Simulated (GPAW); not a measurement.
Crystal: SnSe2.

```
CELL_PARAMETERS angstrom
3.81100 0.00000 0.00000
-1.90550 3.30042 0.00000
0.00000 0.00000 6.13600
ATOMIC_POSITIONS crystal
Sn 0.00000 0.00000 0.00000
Se 0.66667 0.33333 0.75100
Se 0.33333 0.66667 0.24900
```

```yaml
Program: GPAW 26.7.0
Task: relaxation of cell and atoms
Functional: r2SCAN
Potentials_or_basis: GPAW PAW data sets (gpaw-data 1.2.1)
Cutoff: 600 eV
Basis: pw
k_mesh: 6 × 6 × 3
Occupations: fermi-dirac, width 0.05 eV
Spin: no spin polarisation
```

At the start: pressure 3.5 GPa; volume 25.73 Å³/atom.

Task: Where does the relaxation end?

Result: Over 13 steps the energy falls by 17.7 meV/atom and the volume is 27.83 Å³/atom (+8.2 %); space group P-3m1 (No. 164, to 0.05 Å).

The path:
```tsv
step	energy change (eV)	largest force (eV/Å)	pressure (GPa)	volume (Å³)
1	0.0000	0.4838	3.52	77.18
2	-0.0181	0.3193	2.59	77.80
3	-0.0388	0.0758	0.40	79.50
4	-0.0393	0.0950	0.26	79.67
5	-0.0413	0.1304	-0.13	80.36
6	-0.0437	0.1270	-0.42	81.20
7	-0.0465	0.0682	-0.52	82.20
8	-0.0482	0.0049	-0.36	82.69
9	-0.0490	0.0506	-0.16	82.80
10	-0.0501	0.0855	0.07	82.83
11	-0.0515	0.0934	0.27	82.92
12	-0.0527	0.0564	0.27	83.19
13	-0.0532	0.0134	0.11	83.49
```

Final structure:
```cif
data_structure
_symmetry_space_group_name_H-M 'P 1'
_symmetry_Int_Tables_number 1
_cell_length_a 3.8385
_cell_length_b 3.8385
_cell_length_c 6.5430
_cell_angle_alpha 90.000
_cell_angle_beta 90.000
_cell_angle_gamma 120.000
_cell_volume 83.49
loop_
_atom_site_label
_atom_site_type_symbol
_atom_site_fract_x
_atom_site_fract_y
_atom_site_fract_z
_atom_site_occupancy
Sn1 Sn 0.00000 0.00000 0.00000 1
Se1 Se 0.66667 0.33333 0.75991 1
Se2 Se 0.33333 0.66667 0.24009 1
```

Caveat: the real-space grid changes only in steps as the cell moves; the PAW data sets were made with another functional, which shifts forces and pressure a little.

The r2SCAN cell relaxation behind this (3 atoms in its input) took 25 min (wall time) on one thread of Arm Neoverse V1. The host was shared with other jobs.
